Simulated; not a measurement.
# MnNi: levels along high-symmetry lines

```
CELL_PARAMETERS angstrom
2.98000 0.00000 0.00000
0.00000 2.98000 0.00000
0.00000 0.00000 2.98000
ATOMIC_POSITIONS crystal
Mn 0.00000 0.00000 0.00000
Ni 0.50000 0.50000 0.50000
```

Atoms are numbered in the order listed.

The cell comes from COD entry 1523523, which wasn't checked; take it as a given geometry.

The magnetic state is the one reached from the start moments; no search over orders was made, so it needn't be the ground state.

Level of theory: DFT, PBE, all-electron LAPW, scalar-relativistic.

Settings: a Γ-centred 12×12×12 k mesh, Fermi–Dirac smearing of 0.05 eV, basis error target 1 meV/atom, spin-polarised from start moments Mn1 4, Ni2 1.5 μB, ending with a cell moment of 4.50 μB.

Points in fractions of the reciprocal vectors of this cell: Γ (0, 0, 0), X (0, 0.5, 0), M (0.5, 0.5, 0), R (0.5, 0.5, 0.5). The path joins them by straight lines in the order Γ–X–M–Γ–R–X–R–M; legs that retrace an earlier one aren't tabulated. Energies are in eV from the Fermi level.

Metal or insulator at this level of theory?

No gap opens: metallic or semimetallic.

Tabulate bands 10 to 17 of the spin-down channel, counted from the lowest band of the run, along the path.


```
k (1/Å)  point  band 10  band 11  band 12  band 13  band 14  band 15  band 16  band 17
   0.00      Γ    -2.94    -2.94    -1.36    -1.36    -1.36     1.10     1.10     2.32
   0.26           -2.87    -2.83    -1.39    -1.39    -1.32     0.99     1.12     2.05
   0.53           -2.78    -2.53    -1.46    -1.46    -1.22     0.69     1.04     1.52
   0.79           -3.04    -2.15    -1.53    -1.53    -1.11     0.31     0.49     1.08
   1.05      X    -3.85    -1.95    -1.56    -1.56    -1.06     0.10     0.11     0.92
   1.32           -3.72    -1.94    -1.64    -1.58    -1.27     0.03     0.36     1.04
   1.58           -3.52    -1.82    -1.78    -1.66    -1.32    -0.07     0.87     1.13
   1.84           -3.48    -2.00    -1.96    -1.15    -0.53    -0.10     0.83     1.28
   2.11      M    -3.49    -2.06    -2.06    -0.40     0.06     0.06     0.07     1.36
   2.48           -3.18    -1.96    -1.83    -1.35    -1.25     0.43     0.77     1.24
   2.85           -2.63    -2.23    -1.71    -1.63    -1.37     0.73     1.03     1.05
   3.23           -2.77    -2.76    -1.46    -1.43    -1.27     0.98     1.09     1.78
   3.60      Γ    -2.94    -2.94    -1.36    -1.36    -1.36     1.10     1.10     2.32
   4.06           -2.68    -2.68    -1.50    -1.50    -1.28     1.03     1.03     1.48
   4.51           -2.19    -2.19    -1.95    -1.84    -1.84     0.88     0.88     1.65
   4.97           -2.40    -2.40    -2.12    -1.55    -1.55     0.11     0.11     2.31
   5.43      R    -2.52    -2.52    -1.31    -1.31    -1.31    -0.38    -0.38     2.76
   5.80           -2.46    -2.39    -1.96    -1.60    -1.14    -0.26     0.05     2.33
   6.17           -3.08    -2.24    -2.00    -1.88    -1.16    -0.12     0.61     1.45
   6.54           -3.59    -1.95    -1.85    -1.46    -1.44     0.00     0.57     0.87
   6.92      X    -3.85    -1.95    -1.56    -1.56    -1.06     0.10     0.11     0.92
   8.41      R    -2.52    -2.52    -1.31    -1.31    -1.31    -0.38    -0.38     2.76
   8.67           -2.46    -2.46    -1.85    -1.18    -1.18    -0.38    -0.15     2.47
   8.93           -2.71    -2.30    -2.30    -0.82    -0.82    -0.39     0.03     1.91
   9.20           -3.35    -2.13    -2.13    -0.40    -0.29    -0.29     0.07     1.50
   9.46      M    -3.49    -2.06    -2.06    -0.40     0.06     0.06     0.07     1.36
```

The run behind this (2 atoms in its input) took 67 s (wall time) on one thread (processor not recorded). The program was a development build.
